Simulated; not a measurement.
# TiBr2: one contact scaled

One table from this session's results is given with a row withheld; the runs are named, their logs left out.

The COD entry's cell or inner coordinates are ideal or old and differ from later refinements, so a difference from it is no clean test against experiment.

Program: an electronic-structure code. Level of theory: DFT, PBE, PAW with the program's default frozen-core files, scalar-relativistic. These are calculated values, not measurements.

3 further runs of the same task are left out: 3 that didn't finish.

### The structure to begin with

Symmetry: P-3m1, No. 164, trigonal system. The conventional cell has a = 3.629 Å, b = 3.629 Å, c = 6.492 Å, α = 90.00°, β = 90.00°, γ = 120.00°. Ti (site symmetry -3m) has 6 Br at 2.65 Å as nearest neighbours. Br (site symmetry 3m) has 3 Ti at 2.65 Å as nearest neighbours.

Structure file:

```cif
data_structure
_symmetry_space_group_name_H-M 'P-3m1'
_symmetry_Int_Tables_number 164
_cell_length_a 3.6290
_cell_length_b 3.6290
_cell_length_c 6.4920
_cell_angle_alpha 90.000
_cell_angle_beta 90.000
_cell_angle_gamma 120.000
_cell_volume 74.04
loop_
_atom_site_label
_atom_site_type_symbol
_atom_site_symmetry_multiplicity
_atom_site_Wyckoff_symbol
_atom_site_fract_x
_atom_site_fract_y
_atom_site_fract_z
_atom_site_occupancy
Ti1 Ti 1 a 0.00000 0.00000 0.00000 1
Br1 Br 2 d 0.33333 0.66667 0.25000 1
```

The file gives the conventional cell by its symmetry; the runs use the cell typed in the input.

Atoms are numbered in the order of the input: Ti1, Br2, Br3.

The first run:

The input, input.yaml:

```yaml
crystal:
  lattice:
    - [3.629, 0.0, 0.0]
    - [-1.8145, 3.1428061903, 0.0]
    - [0.0, 0.0, 6.492]
  atoms:
    - { symbol: Ti, position: [0.0, 0.0, 0.0] }
    - { symbol: Br, position: [0.3333333333, 0.6666666667, 0.25] }
    - { symbol: Br, position: [0.6666666667, 0.3333333333, 0.75] }
kpoints:
  mp_grid: { grid: [10, 10, 5] }
scf:
  occupations: { method: fermi_dirac, width: 0.05 }
hamiltonian:
  xc: pbe
  pseudopotentials: { kind: paw }
output:
  forces: true
  stress: true
  eigenvalues: true
  efg: { contact_densities: true }
  populations: true
```

Started as:

```
$ dft run input.yaml --threads 1 --pin off --max-ram 3072MiB --backend cpu --events-out ev --progress --plain --runs-dir out
```

Steps of the session up to this table: Shortest bond scaled by 1, PAW; Shortest bond scaled by 0.88, PAW; Shortest bond scaled by 0.82, PAW; Shortest bond scaled by 0.7, PAW; Shortest bond scaled by 0.64, PAW; Shortest bond scaled by 0.64, PAW (partial_waves polarizable).

One table of the session follows, with a row left open; its other results are not shown here.

```
                         method  length (Å)  F from the given length (eV/cell)  force along the bond (eV/Å)  pressure (GPa)  largest force (eV/Å)
                            PAW       1.696                              8.563                       33.874           40.72                33.984
                            PAW       1.855                              4.477                       18.908           23.97                19.069
                            PAW       2.173                                  ?                            ?               ?                     ?
                            PAW       2.332                              0.347                        2.669            2.47                 2.884
                            PAW       2.650                              0.000                       -0.033           -0.96                 0.108
PAW (partial_waves polarizable)       1.696                                  –                       33.863           40.70                33.973
```

**Question.** Estimate the row for PAW, 2.173.

The run gave: F from the given length (eV/cell): 0.976; force along the bond (eV/Å): 5.493; pressure (GPa): 6.48; largest force (eV/Å): 5.721.

Timing: 6 timed runs behind this (inputs of 3 atoms) needed 5.4 to 21 s of wall time each (median 18 s), on one thread of Arm Neoverse V2. The hosts were shared with other jobs. The program was a development build.
